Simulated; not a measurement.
Crystal: HfS2.

```
CELL_PARAMETERS angstrom
3.63966 0.00000 0.00000
-1.81983 3.15204 0.00000
0.00000 0.00000 6.05556
ATOMIC_POSITIONS crystal
Hf 0.00000 0.00000 0.00000
S 0.33333 0.66667 0.23605
S 0.66667 0.33333 0.76395
```

The cell is a database's computed one.

Base run:

```yaml
Program: an electronic-structure code
Functional: revPBE
Potentials_or_basis: built-in PAW
Cutoff: "420 eV (not typed: the program's choice for these potentials)"
k_mesh: 8 × 8 × 5
Occupations: fermi-dirac, width 0.05 eV
Spin: no spin polarisation
```

Its results: band gap on the k mesh 1.26 eV, indirect (least direct gap 1.97 eV); pressure 3.6 GPa; largest force 0.291 eV/Å.

Problem. The run is repeated on the same cell with these changes: functional from revPBE to BLYP. What comes out?

Solution. Band gap on the k mesh 1.23 eV, indirect (least direct gap 1.93 eV); pressure 5.6 GPa; largest force 0.432 eV/Å.

Caveats: spin-orbit coupling is left out, which moves the levels of the heavy elements; this functional lacks dispersion, which binds the layers, so the pressure and a relaxed spacing across them are unreliable; the PAW data sets come from PBE, with cores solved anew for the run's functional, which leaves a small shift of forces and pressure.

Wall-clock times with 3 atoms in the input: BLYP band structure, 6.1 s; revPBE band structure, 8.1 s. They ran on 2 threads of Intel Xeon at 2.7 GHz. The times give a sense of scale, and aren't a controlled comparison. The hosts were shared with other jobs. The program was a development build.
